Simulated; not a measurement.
The system is ThSi2.

```
Th Si
1.0
    -1.98048    2.06300    7.17300
     1.98048   -2.06300    7.17300
     1.98048    2.06300   -7.17300
Th Si
2 4
Direct
  0.75000 0.25000 0.50000
  0.00000 0.00000 0.00000
  0.58350 0.58350 0.00000
  0.33350 0.83350 0.50000
  0.16650 0.66650 0.50000
  0.41650 0.41650 0.00000
```

The cell isn't the ideal one: strained by -4 %.

```yaml
Program: an electronic-structure code
Task: relaxation of the atoms
Functional: PBE
Potentials_or_basis: built-in PAW
Cutoff: "420 eV (not typed: the program's choice for these potentials)"
k_mesh: 7 × 7 × 7
Occupations: fermi-dirac, width 0.05 eV
Spin: no spin polarisation
```

At the start: volume 19.54 Å³/atom.

Where does the relaxation end?

Over 4 steps the energy falls by 2.8 meV/atom; space group Imma (No. 74, to 0.05 Å).

The path:
```tsv
step	energy change (eV)	largest force (eV/Å)
1	0.0000	0.4084
2	-0.0083	0.2191
3	-0.0167	0.0305
4	-0.0169	0.0021
```

Final structure:
```
Th Si
1.0
    -1.98048    2.06300    7.17300
     1.98048   -2.06300    7.17300
     1.98048    2.06300   -7.17300
Th Si
2 4
Cartesian
  0.0000 2.0630 3.5991
  0.0000 0.0000 -0.0126
  0.0000 0.0000 8.3891
  1.9805 0.0000 4.7483
  1.9805 0.0000 2.3704
  0.0000 0.0000 6.0112
```

Caveat: the thresholds are loose for stress.

The PBE relaxation behind this (6 atoms in its input) needed 24 s (wall time) on 2 threads of Arm Neoverse V2, with a peak memory of 0.49 GiB. The command was `dft run input.yaml --threads 2 --pin off --max-ram 5632MiB --backend cpu --events-out ev --progress --plain --runs-dir out`. The host was shared, and the program was a development build.
